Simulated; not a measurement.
Ta: a jump of Mo

Theory: DFT PBE, scalar-relativistic, plane waves, PAW. (420 eV cutoff, 4×4×4 k-mesh, shifted by half a step, Gaussian smearing of 0.10 eV, no spin polarisation)

In a supercell of 16 host sites, Mo trades places with a neighbouring Ta vacancy, moving 3.06 Å between the relaxed ends. Climbing-image nudged elastic band at fixed cell with images 0 (start) to 6 (end), the path measured over all atoms, converged to 0.05 eV/Å; the order of the saddle wasn't checked, and the small cell leaves errors of about a tenth of an eV.

Spin-orbit coupling is left out, which matters for the bands and energies of heavy elements.

Command:

```bash
dft run input.yaml --threads 4 --pin off --max-ram 10240MiB --backend cpu --events-out ev --progress --plain --runs-dir out
```

Input:

```yaml
crystal:
  lattice:
    - [6.6381247865, 0.0, 0.0]
    - [0.0, 6.6381247865, 0.0]
    - [0.0, 0.0, 6.6381247865]
  atoms:
    - { symbol: Mo, position: [-0.0079795582, -0.0079795582, -0.0079795582] }
    - { symbol: Ta, position: [0.4988898881, 0.0037833493, 0.0037833493] }
    - { symbol: Ta, position: [0.0037833493, 0.4988898881, 0.0037833493] }
    - { symbol: Ta, position: [0.0037833493, 0.0037833493, 0.4988898881] }
    - { symbol: Ta, position: [0.4994720448, 0.4994720448, 0.0073114254] }
    - { symbol: Ta, position: [0.4994720448, 0.0073114254, 0.4994720448] }
    - { symbol: Ta, position: [0.759645819, 0.2452401211, 0.2452401211] }
    - { symbol: Ta, position: [0.0073114254, 0.4994720448, 0.4994720448] }
    - { symbol: Ta, position: [0.2452401211, 0.759645819, 0.2452401211] }
    - { symbol: Ta, position: [0.2452401211, 0.2452401211, 0.759645819] }
    - { symbol: Ta, position: [0.4928019137, 0.4928019137, 0.4928019137] }
    - { symbol: Ta, position: [0.7523539566, 0.7523539566, 0.2477622753] }
    - { symbol: Ta, position: [0.7523539566, 0.2477622753, 0.7523539566] }
    - { symbol: Ta, position: [0.2477622753, 0.7523539566, 0.7523539566] }
    - { symbol: Ta, position: [0.7498692929, 0.7498692929, 0.7498692929] }
basis:
  ecutwfc: 420
  xc_grid: 2
kpoints:
  mp_grid: { grid: [4, 4, 4], shift: [0.5, 0.5, 0.5] }
hamiltonian:
  xc: pbe
scf:
  occupations: { method: gaussian, width: 0.1 }
output:
  forces: true
neb:
  images: 5
  f_tol: 0.05
  max_iterations: 70
  order_check: false
  final_atoms:
    - { symbol: Mo, position: [0.2579802069, 0.2579802069, 0.2579802069] }
    - { symbol: Ta, position: [0.4903536365, 0.0047599382, 0.0047599382] }
    - { symbol: Ta, position: [0.0047599382, 0.4903536365, 0.0047599382] }
    - { symbol: Ta, position: [0.0047599382, 0.0047599382, 0.4903536365] }
    - { symbol: Ta, position: [0.497646113, 0.497646113, 0.0022373295] }
    - { symbol: Ta, position: [0.497646113, 0.0022373295, 0.497646113] }
    - { symbol: Ta, position: [0.7511094394, 0.24621696, 0.24621696] }
    - { symbol: Ta, position: [0.0022373295, 0.497646113, 0.497646113] }
    - { symbol: Ta, position: [0.24621696, 0.7511094394, 0.24621696] }
    - { symbol: Ta, position: [0.24621696, 0.24621696, 0.7511094394] }
    - { symbol: Ta, position: [0.5001311921, 0.5001311921, 0.5001311921] }
    - { symbol: Ta, position: [0.7505277079, 0.7505277079, 0.242688242] }
    - { symbol: Ta, position: [0.7505277079, 0.242688242, 0.7505277079] }
    - { symbol: Ta, position: [0.242688242, 0.7505277079, 0.7505277079] }
    - { symbol: Ta, position: [0.7571985153, 0.7571985153, 0.7571985153] }
```

Course of the band:

```
iteration largest band force (eV/Å) climbing image energies over image 0 (eV)
        1                      0.494               3  0.000 0.552 1.087 1.334 1.087 0.552 0.000
        2                      1.250               3  0.000 0.813 1.638 1.710 1.638 0.813 0.000
        3                      0.224               3  0.000 0.432 0.902 1.117 0.902 0.432 0.000
        4                      0.051               3  0.000 0.427 0.889 1.113 0.889 0.427 0.000
        5                      0.011               3  0.000 0.416 0.887 1.113 0.887 0.416 0.000
```

Final band:

| image | path (Å) | E − E(0) (eV) | Mo x (Å) | Mo y (Å) | Mo z (Å) | force on Mo (eV/Å) |
| --- | --- | --- | --- | --- | --- | --- |
| 0 | 0.00 | 0.000 | -0.053 | -0.053 | -0.053 | 0.03 |
| 1 | 0.51 | 0.416 | 0.229 | 0.229 | 0.229 | 1.26 |
| 2 | 1.02 | 0.887 | 0.528 | 0.528 | 0.528 | 0.52 |
| 3 | 1.53 | 1.113 | 0.830 | 0.830 | 0.830 | 0.00 |
| 4 | 2.04 | 0.887 | 1.131 | 1.131 | 1.131 | 0.52 |
| 5 | 2.56 | 0.416 | 1.431 | 1.431 | 1.431 | 1.26 |
| 6 | 3.07 | 0.000 | 1.713 | 1.713 | 1.713 | 0.03 |

Barrier 1.11 eV. It took 20 min on 4 threads of Arm Neoverse V2 (shared host), peak memory 4.3 GiB.